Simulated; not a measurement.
BaS2 under changes of volume

One of the cells (29.040 Å³/atom); the others are scaled copies at fixed shape and fractional positions:

```
CELL_PARAMETERS angstrom
4.64950 -2.36800 0.00000
4.64950 2.36800 0.00000
-4.27315 0.00000 7.91292
ATOMIC_POSITIONS crystal
Ba 0.14460 0.85540 0.25000
Ba 0.85540 0.14460 0.75000
S 0.51480 0.80580 0.02060
S 0.19420 0.48520 0.47940
S 0.48520 0.19420 0.97940
S 0.80580 0.51480 0.52060
```

* Program: an electronic-structure code
* Functional: PBE
* Potentials or basis: built-in PAW
* Cutoff: 420 eV (not typed: the program's choice for these potentials)
* k mesh: 7 × 7 × 4
* Occupations: fermi-dirac, width 0.05 eV
* Spin: no spin polarisation

| volume (Å³/atom) | energy over the lowest point (meV/atom) | pressure (GPa) | gap on the mesh (eV) | largest force (eV/Å) |
| --- | --- | --- | --- | --- |
| 27.298 | ? | ? | ? | ? |
| 27.879 | 20.00 | 3.5 | 1.81 | 0.417 |
| 28.460 | 9.54 | 2.3 | 1.78 | 0.254 |
| 29.040 | 3.01 | 1.3 | 1.75 | 0.109 |
| 29.621 | 0.00 | 0.4 | 1.72 | 0.071 |
| 30.202 | 0.17 | -0.5 | 1.69 | 0.188 |
| 30.783 | 3.20 | -1.2 | 1.66 | 0.308 |

What does the run at 27.298 Å³/atom give?

Energy over the lowest point 34.83 meV/atom; pressure 4.7 GPa; gap on the mesh 1.84 eV; largest force 0.594 eV/Å.

Worked out: A Birch-Murnaghan fit of order 3 (a polynomial in V^(-2/3)) to the other rows has its minimum at 29.88 Å³/atom with B0 = V·E''(V) = 43 GPa and B' = 4.4 at fixed shape and positions, which overstates the stiffness. It gives 34.83 meV/atom at 27.298 Å³/atom, against the run's 34.83, and -dE/dV = 4.7 GPa, against 4.7. A straight line through the other rows of the gap, of slope -1.51 eV per unit of ln V, extrapolates to 1.84 eV, against the run's 1.84.

Energies are extrapolated to zero smearing.

Caveats: odd divisions of the mesh miss points on the zone boundary, where band edges often lie, so the gap on the mesh can be too wide; spin-orbit coupling is left out, which moves the levels of the heavy elements.

A mesh can miss the band edges.

Timing: 7 timed runs behind this (PBE single point; inputs of 6 atoms) took 7.7 to 10 s of wall time each (median 7.8 s), on 2 threads of Arm Neoverse V1. Launch command: `dft run input.yaml --threads 2 --pin off --max-ram 5120MiB --backend cpu --events-out ev --progress --plain --runs-dir out`. The hosts were shared, so the times are rough. The program was a development build.
